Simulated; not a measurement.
# CaP2Rh2 (I4/mmm): reference runs

How does CaP2Rh2 come out in PBE? The cell is run as given and disturbed.

Everything below comes from runs of the program. Logs are shortened: lines on timing, memory, paths and dates and some standing lists are left out, and cuts for length are marked.

**1. The crystal as given**

The structure is tetragonal, space group I4/mmm (No. 139). The conventional cell has a = 4.016 Å, b = 4.016 Å, c = 9.667 Å, α = 90.00°, β = 90.00°, γ = 90.00°. Rh (site symmetry -4m2) is surrounded by 4 P at 2.39 Å. Ca (site symmetry 4/mmm) has 8 P at 3.05 Å and 8 Rh at 3.14 Å as nearest neighbours. P (site symmetry 4mm) has 1 P at 2.23 Å and 4 Rh at 2.39 Å as nearest neighbours.

The cell is a database's computed one.

**2. Single point, PBE**

File input.yaml:

```yaml
crystal:
  lattice:
    - [-2.007776695, 2.007776695, 4.8337190747]
    - [2.007776695, -2.007776695, 4.8337190747]
    - [2.007776695, 2.007776695, -4.8337190747]
  atoms:
    - { symbol: Rh, position: [0.25, 0.75, 0.5] }
    - { symbol: Rh, position: [0.75, 0.25, 0.5] }
    - { symbol: Ca, position: [0.0, 0.0, 0.0] }
    - { symbol: P, position: [0.38446554, 0.38446554, 0.0] }
    - { symbol: P, position: [0.61553446, 0.61553446, 0.0] }
hamiltonian:
  xc: pbe
  pseudopotentials: { kind: paw }
kpoints:
  mp_grid: { grid: [9, 9, 9] }
scf:
  occupations: { method: fermi_dirac, width: 0.05 }
output:
  forces: true
  stress: true
  eigenvalues: true
  write_density: true
  write_potential: true
  elf: true
  volumetric_format: npy
```

Potentials or basis: built-in PAW.

Command:

```console
dft run input.yaml --threads 2 --pin off --max-ram 5120MiB --backend cpu --events-out ev --progress --plain --runs-dir out
```

Log:

```text
Warning: RAYON_NUM_THREADS=2 ignored (pool sized by the plan → 2); use --threads N
Engine: dft, aarch64-unknown-linux-gnu
Pseudopotentials: kind: paw
Pseudopotential: Rh, paw, valence charge 17, recommended cutoff 420 eV (normal), Rh.paw
Pseudopotential: Ca, paw, valence charge 10, recommended cutoff 420 eV (normal), Ca.paw
Pseudopotential: P, paw, valence charge 5, recommended cutoff 420 eV (normal), P.paw
Functional definition: PBE
  parameter kappa = 0.804
  parameter beta = 0.06672455060314922
  exchange = pbe_x(kappa = kappa, mu = beta*pi^2/3)
  correlation = pbe_c(beta = beta)
Crystal: 5 atoms, lattice volume = 77.942 Å³
Basis set: ecut = 420 eV, 1509 PW (Γ), exchange–correlation on 80×80×80 points (8 copies of the dense FFT grid, shifted against one another)
Bands: 33, of which v1, the nominal top of the filled ones, is band 27 counted from 1 (26 counted from 0)
Symmetry: 16 space group operations
Space group: I4/mmm (ITA 139), of the structure as read, at distance tolerance 4.3e-5 Å
k-points: 75 of 729
Non-local potential: Rh, projectors of the file, l = 0: 3, l = 1: 2, l = 2: 2, l = 3: 1
Non-local potential: Ca, projectors of the file, l = 0: 3, l = 1: 2, l = 2: 2
Non-local potential: P, projectors of the file, l = 0: 2, l = 1: 2, l = 2: 2
PAW form: soft (Blöchl's): semilocal exchange-correlation on the pseudo side does not see the compensation charge
PAW one-centre angular grid: Rh, 590 points (default); XC on 64 Gauss nodes
PAW one-centre angular grid: Ca, 110 points (default); XC on 64 Gauss nodes
PAW one-centre angular grid: P, 110 points (default); XC on 64 Gauss nodes
Initial density: superposition of atomic densities (neutral atoms: chi_scale 0, normalization atom), corrected by the library's trained network
Initial wavefunctions: pseudopotential atomic-orbital guess
Functional: x = pbe(κ = 0.804, μ = 0.2195149727645171), c = pbe(β = 0.06672455060314922)
SCF iter   1: F=—  HF=-16138.889015 eV  |F-HF|=—  |Δ(HF+E_count)|=         —  Δρ=4.54e-3  dr2=8.53e-3  ethr=1.77e-3  ⟨swp⟩=7.8  Hψ=11768  notcnv=0
preconditioner: auto → Kerker (q_TF=auto, 2.566 Å⁻¹)  [metal: Δε(μ)=0.016 eV  Ē_g=10.230 eV  σ=0.050 eV  W_gap=0.08  n_scr=30 (ndim 8)  ℏωp=25.2 eV  f_vac=0.000  D(μ)=3.47/eV (n_scr^D=32)]
SCF iter   2: F=—  HF=-16138.888942 eV  |F-HF|=—  |Δ(HF+E_count)|=   7.29e-5  Δρ=2.20e-3  dr2=2.07e-3  ethr=1.58e-5  ⟨swp⟩=2.1  Hψ=4167  notcnv=0  defer=16
SCF iter   3: F=—  HF=-16138.888820 eV  |F-HF|=—  |Δ(HF+E_count)|=   1.23e-4  Δρ=6.98e-4  dr2=3.78e-4  ethr=3.84e-6  ⟨swp⟩=2.2  Hψ=3348  notcnv=0  defer=16
SCF iter   4: F=—  HF=-16138.888769 eV  |F-HF|=—  |Δ(HF+E_count)|=   5.10e-5  Δρ=1.48e-4  dr2=2.45e-5  ethr=6.99e-7  ⟨swp⟩=2.0  Hψ=3371  notcnv=0  defer=16
SCF iter   5: F=—  HF=-16138.888767 eV  |F-HF|=—  |Δ(HF+E_count)|=   1.39e-6  Δρ=4.73e-5  dr2=3.56e-6  ethr=4.54e-8  ⟨swp⟩=2.1  Hψ=3315  notcnv=0  defer=16
SCF iter   6: F=—  HF=-16138.888767 eV  |F-HF|=—  |Δ(HF+E_count)|=   3.03e-7  Δρ=1.88e-5  dr2=4.51e-7  ethr=6.59e-9  ⟨swp⟩=1.5  Hψ=2565  notcnv=0  defer=16
SCF iter   7: F=-16138.888767 eV  HF=-16138.888767 eV  |F-HF|=7.71e-10  |Δ(HF+E_count)|=   5.01e-8  Δρ=2.84e-6  dr2=5.13e-9  ethr=1.85e-10  ⟨swp⟩=12.3  Hψ=17168  notcnv=0
SCF 1 converged in 7 iterations: F = -16138.888767 eV  dr2 = 5.13e-9
SCF converged after 7 iterations
Free energy (F): -16138.888767 eV
Harris-Foulkes:  -16138.888767 eV  (|F-HF|=7.71e-10)
Internal energy: -16138.861291 eV  (E = F + TS)
E sigma→0 (E₀):  -16138.875029 eV
Entropy (-TS):   -0.027476 eV (-5.495 meV/atom)
Fermi energy:    15.211034 eV
--- Per-component energies (eV) ---
  E_band       = -408.157872
  E_kinetic    = 1581.067849
  E_local      = -5447.986004  (includes V_loc(G=0)·N_el)
  E_nonlocal   = 839.579009
  E_hartree    = 2051.003173
  E_xc         = -710.140579
  E_vxc        = -858.226718  (∫ρ·V_xc dr)
  E_paw        = -9172.506350  (= ΣΔE_a)
  E_vpaw       = -624.604188  (= ΣTr[D̂ρ^β])
  E_aug_tail   = 0.001807  (compensation charges beyond the density's cutoff)
  E_ewald      = -5279.880196
  E_smearing   = -0.027476  (= −TS)
  E_closure    = -0.000000  (closes the sum)
  Σ components = -16138.888767   (vs F -16138.888767, Δ=0.00e0)
--- Forces (eV/Å), atoms counted from 1 ---
  atom   1  Rh     0.00000000     0.00000000     0.00000000
  atom   2  Rh     0.00000000    -0.00000000     0.00000000
  atom   3  Ca    -0.00000000     0.00000000     0.00000000
  atom   4  P      0.00000000     0.00000000    -0.00832935
  atom   5  P      0.00000000    -0.00000000     0.00832935
  max |Σ_I F_I| component: 1.39e-17 eV/Å
--- Stress (GPa, compression-positive) ---
        2.491664      -0.000000       0.000000
       -0.000000       2.491664       0.000000
        0.000000       0.000000       2.731083
  P = ⅓ Tr σ = 2.5715 GPa (25.715 kbar)
--- Band table (eV; the first three rows and the last of 75) ---
  k-point 0: bands = ["-63.6474", "-63.6085", "-31.7165", "-31.7165", "-31.5269", "-31.5042", "-31.5042", "-31.4761", "-25.2934", "-6.3867", "-6.3645", "-6.3645", "1.4704", "4.6778", "7.5648", "9.3939", "9.3939", "10.2489", "11.0570", "11.7448", "11.7448", "12.5923", "13.0370", "13.8499", "14.2344", "14.2344", "15.1854", "15.7069", "15.8457", "15.8457", "17.7631", "18.8914", "19.3379"]
  k-point 1: bands = ["-63.6451", "-63.6107", "-31.7200", "-31.6895", "-31.5329", "-31.5238", "-31.5017", "-31.4790", "-25.2923", "-6.3849", "-6.3785", "-6.3724", "1.6090", "4.7124", "7.7520", "9.1338", "9.5035", "10.4550", "10.8897", "11.4582", "12.0664", "12.5110", "12.9286", "13.5766", "13.6922", "14.0555", "14.8738", "15.4766", "15.4799", "17.0935", "18.1163", "19.1791", "19.9227"]
  k-point 2: bands = ["-63.6393", "-63.6165", "-31.7289", "-31.6207", "-31.6052", "-31.5160", "-31.4954", "-31.4862", "-25.2896", "-6.4077", "-6.3924", "-6.3804", "1.9282", "4.7969", "8.1258", "8.8562", "9.7791", "10.5955", "10.7798", "10.8984", "12.1972", "12.5785", "12.6665", "13.0793", "13.1653", "13.5956", "14.2572", "15.1926", "15.7077", "18.6793", "18.6806", "19.3841", "19.4639"]
  k-point 74: bands = ["-63.6462", "-63.6096", "-31.7108", "-31.7102", "-31.5261", "-31.5112", "-31.5106", "-31.4774", "-25.2914", "-6.4042", "-6.3746", "-6.3608", "2.1034", "3.6595", "8.0816", "9.7481", "9.7763", "10.3891", "10.6239", "10.7773", "10.8819", "12.3109", "13.3569", "13.7267", "13.9650", "14.8690", "15.1267", "17.1465", "17.4861", "18.4155", "18.4402", "18.4605", "18.6126"]
```

Run time: 9.5 s. Hardware: 2 threads of Arm Neoverse V1, shared host; peak memory 0.46 GiB.

What came out:

```
Free energy            : -16138.8888 eV
Pressure               : 2.6 GPa
Largest force          : 0.008 eV/Å
Band gap on the k mesh : none (metal or under the smearing width)
```

Forces on the atoms (eV/Å):
```
Rh   0.000  0.000  0.000
Rh   0.000  0.000  0.000
Ca   0.000  0.000  0.000
P    0.000  0.000 -0.008
P    0.000  0.000  0.008
```

Levels at points of the mesh, in eV from the Fermi level:
```csv
k point,band 23,band 24,band 25,band 26,band 27,band 28,band 29,band 30,band 31,band 32
"(0.00, 0.00, 0.00)",-2.17,-1.36,-0.98,-0.98,-0.03,0.50,0.63,0.63,2.55,3.68
```

**3. Single point, PBE (atoms moved at random, drawn with an rms of 0.05 Å)**

File input.yaml:

```yaml
crystal:
  lattice:
    - [-2.007776695, 2.007776695, 4.8337190747]
    - [2.007776695, -2.007776695, 4.8337190747]
    - [2.007776695, 2.007776695, -4.8337190747]
  atoms:
    - { symbol: Rh, position: [0.248602, 0.756245, 0.50274] }
    - { symbol: Rh, position: [0.742362, 0.260832, 0.498142] }
    - { symbol: Ca, position: [0.010396, -0.014539, -0.002533] }
    - { symbol: P, position: [0.38971, 0.380478, -0.003288] }
    - { symbol: P, position: [0.610739, 0.617716, 0.000502] }
hamiltonian:
  xc: pbe
  pseudopotentials: { kind: paw }
kpoints:
  mp_grid: { grid: [9, 9, 9] }
scf:
  occupations: { method: fermi_dirac, width: 0.05 }
output:
  forces: true
  stress: true
  eigenvalues: true
  write_density: true
  write_potential: true
  elf: true
  volumetric_format: npy
```

Potentials or basis: built-in PAW.

Command:

```console
dft run input.yaml --threads 2 --pin off --max-ram 5120MiB --backend cpu --events-out ev --progress --plain --runs-dir out
```

Log:

```text
Warning: RAYON_NUM_THREADS=2 ignored (pool sized by the plan → 2); use --threads N
Engine: dft, aarch64-unknown-linux-gnu
Pseudopotentials: kind: paw
Pseudopotential: Rh, paw, valence charge 17, recommended cutoff 420 eV (normal), Rh.paw
Pseudopotential: Ca, paw, valence charge 10, recommended cutoff 420 eV (normal), Ca.paw
Pseudopotential: P, paw, valence charge 5, recommended cutoff 420 eV (normal), P.paw
Functional definition: PBE
[... 59 lines left out ...]
--- Stress (GPa, compression-positive) ---
        2.049815      -0.060939       0.389046
       -0.060939       1.982698      -0.471200
        0.389047      -0.471203       3.043014
  P = ⅓ Tr σ = 2.3585 GPa (23.585 kbar)
--- Band table (eV; the first three rows and the last of 365) ---
  k-point 0: bands = ["-63.6344", "-63.5954", "-31.7069", "-31.6972", "-31.5238", "-31.4957", "-31.4788", "-31.4545", "-25.2890", "-6.3808", "-6.3660", "-6.3641", "1.3935", "4.7507", "7.5421", "9.3906", "9.4089", "10.2898", "11.0926", "11.7857", "11.8087", "12.5266", "13.0377", "13.8850", "14.2587", "14.2719", "15.1998", "15.6493", "15.6885", "15.7410", "17.7426", "18.8587", "19.2961"]
  k-point 1: bands = ["-63.6322", "-63.5977", "-31.7056", "-31.6755", "-31.5280", "-31.5133", "-31.4763", "-31.4607", "-25.2879", "-6.3800", "-6.3784", "-6.3731", "1.5289", "4.7829", "7.7294", "9.1384", "9.5043", "10.4908", "10.9316", "11.5193", "12.1062", "12.4471", "12.9376", "13.6020", "13.7279", "14.0896", "14.8014", "15.3691", "15.4962", "16.9817", "18.0913", "19.1602", "19.9084"]
  k-point 2: bands = ["-63.6264", "-63.6034", "-31.7140", "-31.6109", "-31.5903", "-31.5093", "-31.4723", "-31.4680", "-25.2852", "-6.4091", "-6.3935", "-6.3744", "1.8381", "4.8615", "8.1135", "8.8432", "9.7700", "10.6231", "10.8465", "10.9533", "12.1421", "12.6088", "12.6762", "13.1204", "13.2014", "13.6259", "14.2000", "15.1187", "15.7315", "18.5554", "18.6500", "19.3870", "19.4663"]
  k-point 364: bands = ["-63.6225", "-63.6072", "-31.7138", "-31.6333", "-31.5658", "-31.5004", "-31.4915", "-31.4628", "-25.2835", "-6.4356", "-6.3918", "-6.3736", "2.0509", "4.7700", "8.4065", "9.0150", "9.6305", "10.4206", "10.7541", "11.2253", "11.9115", "12.1956", "12.3251", "12.8627", "13.1952", "13.5720", "14.3492", "15.5690", "15.9004", "17.8793", "18.9591", "19.5110", "19.6569"]
```

rho_z.tsv:

```text
# z_ang	rho[e/angstrom^3]
# format = dft-planar-average/11
# lattice	-2.007776695	2.007776695	4.833719075
# lattice	2.007776695	-2.007776695	4.833719075
# lattice	2.007776695	2.007776695	-4.833719075
# sites	5
# site	45	2.028623440	-0.009844129	2.427044183
# site	45	0.033353186	1.966962610	2.441279486
# site	20	-0.055149610	0.044978214	-0.007782288
# site	15	-0.025137364	0.011934225	3.738765695
# site	15	0.015016162	-0.013000354	5.935579839
0.000000	5.568976e-1
0.140150	5.531906e-1
0.280300	5.439508e-1
0.420450	5.298152e-1
0.560599	5.119709e-1
0.700749	4.920699e-1
[... 32 lines left out ...]
5.325695	5.472740e-1
5.465845	5.548795e-1
```

v_z.tsv:

```text
# z_ang	v_es[eV]	v_tot[eV]
# format = dft-planar-average/11
# xc	pbe
# density_cutoff_ev	1680
# datasets	Rh=:simpson_from_first_knot:soft	Ca=:simpson_from_first_knot:soft	P=:simpson_from_first_knot:soft
# lattice	-2.007776695	2.007776695	4.833719075
# lattice	2.007776695	-2.007776695	4.833719075
# lattice	2.007776695	2.007776695	-4.833719075
# sites	5
# site	45	2.028623440	-0.009844129	2.427044183
# site	45	0.033353186	1.966962610	2.441279486
# site	20	-0.055149610	0.044978214	-0.007782288
# site	15	-0.025137364	0.011934225	3.738765695
# site	15	0.015016162	-0.013000354	5.935579839
0.000000	2.044279e0	-1.012101e1
0.140150	2.176900e0	-9.957655e0
0.280300	2.530538e0	-9.525530e0
0.420450	3.092357e0	-8.846187e0
0.560599	3.837223e0	-7.961365e0
0.700749	4.722599e0	-6.937753e0
[... 32 lines left out ...]
5.325695	2.451663e0	-9.625165e0
5.465845	2.137006e0	-1.000830e1
```

Run time: 75 s. Hardware: 2 threads of Arm Neoverse V1, shared host; peak memory 0.88 GiB.

What came out:

- Free energy: -16138.8448 eV
- Pressure: 2.4 GPa
- Largest force: 0.566 eV/Å
- Band gap on the k mesh: none (metal or under the smearing width)

Forces in eV/Å, atoms in the order of the input:
```
Rh  -0.150 -0.167 -0.113
Rh  -0.234  0.489 -0.164
Ca   0.296 -0.256  0.117
P    0.198 -0.201 -0.310
P   -0.110  0.135  0.470
```
